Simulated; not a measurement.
**LaTe: relaxation of cell and atoms**

Method: DFT, PBE, all-electron LAPW, scalar-relativistic.

Command: `dft run input.yaml --threads 1 --pin off --max-ram 2048MiB --backend cpu --events-out ev --progress --plain --runs-dir out` The run took 34 s on 1 thread of Arm Neoverse V1, on a shared host.

```yaml
crystal:
  lattice:
    - [0.0, 3.2603469615, 3.2603469615]
    - [3.2603469615, 0.0, 3.2603469615]
    - [3.2603469615, 3.2603469615, 0.0]
  atoms:
    - { symbol: La, position: [0.0, 0.0, 0.0] }
    - { symbol: Te, position: [0.5, 0.5, 0.5] }
kpoints:
  mp_grid: { grid: [9, 9, 9] }
scf:
  occupations: { method: fermi_dirac, width: 0.05 }
hamiltonian:
  xc: pbe
  pseudopotentials: { kind: all_electron, lapw: { basis_error: 0.001 } }
output:
  forces: true
  stress: true
relax:
  f_tol: 0.005
  max_steps: 80
  cell: {}
```

Spin–orbit coupling is left out, though it moves levels of the heavy atoms by tenths of an eV or more.

The cell comes from COD entry 4344351, which wasn't checked; take it as a given geometry. The listed cell was then made from it by scaling, straining or moving an atom.

Each frame lists the cell vectors (Å), then Cartesian positions (Å); symmetry keeps all forces zero. Free energies count from the first step, -415995.7568 eV.

The walk took 4 evaluations in all; steps that aren't listed are left out.

Step 1: E = 0.0 meV, P = -0.81 GPa

```
cell 0.0000 3.2603 3.2603 3.2603 0.0000 3.2603 3.2603 3.2603 0.0000
La    0.0000    0.0000    0.0000
Te    3.2603    3.2603    3.2603
```

Step 2: E = -1.7 meV, P = 0.52 GPa

```
cell 0.0000 3.2338 3.2338 3.2338 0.0000 3.2338 3.2338 3.2338 0.0000
La    0.0000    0.0000    0.0000
Te    3.2338    3.2338    3.2338
```

Problem. How does the relaxation end?

Solution. It converges, with a = 6.488 Å, b = 6.488 Å, c = 6.488 Å, α = 90.00°, β = 90.00°, γ = 90.00° (conventional cell, space group Fm-3m). The last solve (on a basis chosen afresh for the final cell, so its energy is not quite comparable) gives E = -2.7 meV, P = -0.01 GPa:
```
cell 0.0000 3.2440 3.2440 3.2440 0.0000 3.2440 3.2440 3.2440 0.0000
La    0.0000    0.0000    0.0000
Te    3.2440    3.2440    3.2440
```
